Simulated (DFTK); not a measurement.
The system is PbO (Litharge).

```
CELL_PARAMETERS angstrom
3.99000 0.00000 0.00000
0.00000 3.99000 0.00000
0.00000 0.00000 5.01000
ATOMIC_POSITIONS crystal
Pb 0.50000 0.00000 0.76000
Pb 0.00000 0.50000 0.24000
O 0.50000 0.50000 0.00000
O 0.00000 0.00000 0.00000
```

Base run:

* Program: DFTK 0.8.2
* Functional: BLYP
* Potentials or basis: SG15 1.2 (PBE)
* Cutoff: 1225 eV
* k mesh: 5 × 5 × 4
* Occupations: fermi-dirac, width 0.05 eV
* Spin: no spin polarisation

Its results: pressure 6.7 GPa; largest force 0.244 eV/Å.

Question: After a change of settings the same cell gave: pressure -0.6 GPa; largest force 0.419 eV/Å. Which change was it?
A. functional from BLYP to AM05
B. functional from BLYP to r2SCAN
C. functional from BLYP to RPBE
D. functional from BLYP to LDA

Answer: B.

Caveats: the potentials were made for another functional, which shifts forces and pressure.

Runs at the PBE level aren't shown here.

Timing: 8 timed runs behind this (inputs of 4 atoms) needed 3.3 to 8.8 min of wall time each (median 3.6 min), on one thread of Intel Xeon 6975P-C (Granite Rapids). The hosts were shared with other jobs, which can slow a run.
